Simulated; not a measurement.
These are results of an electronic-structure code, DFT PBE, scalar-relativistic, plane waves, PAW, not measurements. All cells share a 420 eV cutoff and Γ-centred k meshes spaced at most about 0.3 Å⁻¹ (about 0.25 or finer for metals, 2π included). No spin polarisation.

Each guess is relaxed in cell and atoms at zero pressure, on a coarse mesh first where it starts far from rest and then on a converged one. The steps can't lower the symmetry of the start, but it can rise. Energies are static (0 K, no zero-point motion).

Two unrelaxed guesses for SrO:

A.

```
Sr O
1.0
     2.60858   -2.61614    0.00000
     2.60858    2.61614    0.00000
     0.00000    0.00000    6.55436
Sr O
2 2
Direct
  0.00000 0.50000 0.00000
  0.50000 0.00000 0.50000
  0.50000 0.50000 0.75000
  0.50000 0.50000 0.25000
```

B.

```
Sr O
1.0
     4.47613   -4.47613    0.00000
     4.47613    4.47613    0.00000
     0.00000    0.00000    4.11464
Sr O
2 2
Direct
  0.00000 0.00000 0.00000
  0.50000 0.50000 0.50000
  0.69500 0.30500 0.00000
  0.30500 0.69500 0.00000
```

Question: Which guess leads to the lower structure, and by how much?

Answer: A ends lower, by 0.59 eV/atom. A: Cccm at 22.4 Å³/atom → Cccm at 19.5 Å³/atom; B: Cmmm at 41.2 Å³/atom → Cmmm at 32.6 Å³/atom. Counting O atoms around Sr (those within 1.25 times the shortest such distance or 1.15 times the sum of covalent radii; a slash parts the counts of unlike sites), the end of A has Sr 4 and the end of B has Sr 2/4. End of A. Conventional cell: a = 3.775 Å, b = 6.345 Å, c = 6.526 Å. Sr is surrounded by 4 O at 2.46 Å; around O lie 4 Sr at 2.46 Å. End of B. Conventional cell: a = 7.598 Å, b = 9.097 Å, c = 3.773 Å. Sr on its first site is surrounded by 2 O at 2.24 Å; Sr on its second site is surrounded by 4 O at 2.45 Å; around O lie 1 Sr at 2.24 Å and 2 Sr at 2.45 Å.

Ends held by symmetry can be saddle points. Neither end is the lowest form computed: that has the rock salt type, space group Fm-3m (No. 225), is reached from a cell as deposited in COD and lies 0.31 eV/atom below the better end. Some candidate types were left out of the draw beforehand, so a known form may be missing.
